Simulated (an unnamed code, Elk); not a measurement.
What spin–orbit coupling does to the bands of Sr

```
Sr
1.0
     0.00000    3.04235    3.04235
     3.04235    0.00000    3.04235
     3.04235    3.04235    0.00000
Sr
1
Direct
  0.00000 0.00000 0.00000
```

The cell is COD entry 9008484, as deposited and not checked against the literature; nothing was relaxed.

Methods: DFT, PBE, all-electron APW+lo, Dirac cores, scalar-relativistic bands (Elk 11.2.3 with local patches); DFT, PBE, all-electron APW+lo, Dirac cores, scalar-relativistic bands with second-variational spin-orbit coupling (Elk 11.2.3 with local patches).

The runs use a Γ-centred 8×8×8 k mesh, Fermi–Dirac smearing of 0.0816 eV, R·Kmax = 8 on the mean sphere radius, lmax = 10, no spin polarisation; local orbitals for empty d or f shells were added to the species files; the unnamed code's LAPW agrees with Elk's plain run of this crystal in finding no gap (where the two part, Elk's levels and gaps are left out).

Levels between -4 and 3 eV, each run counted from its own valence-band top where it has a gap, else its Fermi level. Scalar levels are listed once for both spins; with the coupling every spinor state is counted. Levels near the edges of the range can cross them.

Question: At Γ (0.000, 0.000, 0.000) the scalar-relativistic levels are -3.58, 2.35 (×3). What are they with spin–orbit coupling?

Answer: -3.58 (×2), 2.34 (×4), 2.38 (×2).

Wall time of the runs: unnamed code, 3.3 s on one thread of Intel Xeon Platinum 8581C (Emerald Rapids). The hosts were shared with other jobs. The unnamed code was a development build.
